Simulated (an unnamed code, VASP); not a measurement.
Two plane-wave programs on TaS2

```xyz
6
Lattice="3.3385 0.0000 0.0000 -1.6693 2.8912 0.0000 0.0000 0.0000 12.5511" Properties=species:S:1:pos:R:3 pbc="T T T"
Ta    0.0000    0.0000    9.4133
Ta    0.0000    0.0000    3.1378
S     0.0000    1.9275    4.6874
S     1.6693    0.9637   10.9630
S     1.6693    0.9637    7.8637
S     0.0000    1.9275    1.5881
```

The cell is a database's computed one.

Alike in both runs: task relaxation of cell and atoms; functional PBE; dispersion D3(BJ); k mesh 9 × 9 × 3; occupations fermi-dirac, width 0.05 eV; no spin polarisation.

|  | VASP | unnamed code |
| --- | --- | --- |
| version | VASP 6.6.1 | unnamed code |
| potentials or method | VASP PAW PBE potentials, release 64 (Ta_pv, S) | unnamed-code PAW |
| plane-wave cutoff (eV) | 600 | 420 |
| valence electrons in the cell | 46 | 50 |

```csv
,VASP,unnamed code,unnamed code less VASP
relaxed volume (Å³/atom),18.43,18.44,+0.011
relaxed cell length with the largest relative difference (Å),3.300,3.301,+0.0011
energy change over the relaxation (meV/atom),-16,-17,-0.2
```

The two sets of potentials don't hold the same shells in valence.

Caveats: the plane-wave basis is chosen anew once the cell has moved, so the energies of steps on either side of that aren't comparable (unnamed code). Spin-orbit coupling is left out, which matters for the levels of Ta.

Time and hardware:

- unnamed code: 51 s of wall time on 2 threads of an Intel Xeon at 2.5 GHz (Skylake/Cascade Lake), started by `dft run input.yaml --threads 2 --pin off --max-ram 5632MiB --backend cpu --events-out ev --progress --plain --runs-dir out`.

Each run was timed once on a shared host, so it is rough. The unnamed code's time covers its whole relaxation, of 8 steps. The unnamed code was a development build. These times show the scale of the cost.
